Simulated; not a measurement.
ScF3:

```
CELL_PARAMETERS angstrom
4.01245 0.00000 0.00000
0.00000 4.01245 0.00000
0.00000 0.00000 4.01245
ATOMIC_POSITIONS crystal
Sc 0.00000 0.00000 0.00000
F 0.00000 0.00000 0.50000
F 0.00000 0.50000 0.00000
F 0.50000 0.00000 0.00000
```

Base run:

```yaml
Program: an electronic-structure code
Functional: HSE06
Potentials_or_basis: built-in PAW
Cutoff: "420 eV (not typed: the program's choice for these potentials)"
k_mesh: 4 × 4 × 4
Occupations: fermi-dirac, width 0.05 eV
Spin: no spin polarisation
```

Its results: band gap on the k mesh 8.87 eV, indirect (least direct gap 9.39 eV); pressure 1.6 GPa.

Problem. After a change of settings the same cell gave: band gap on the k mesh 9.61 eV, indirect (least direct gap 10.12 eV); pressure -0.7 GPa. Which change was it?
A. functional from HSE06 to B3LYP
B. functional from HSE06 to PBE0
C. functional from HSE06 to PBEsol0
D. functional from HSE06 to HSE03

Solution. C.

Caveats: the PAW data sets come from PBE, with cores solved anew for the run's functional, which leaves a small shift of forces and pressure; the thresholds are loose for stress.

Timing: 5 timed runs behind this (inputs of 4 atoms) needed 4.3 to 7.5 min of wall time each (median 4.7 min), on 2 threads of Intel Xeon at 2.5 GHz (Skylake/Cascade Lake). The hosts were shared with other jobs. The program was a development build.
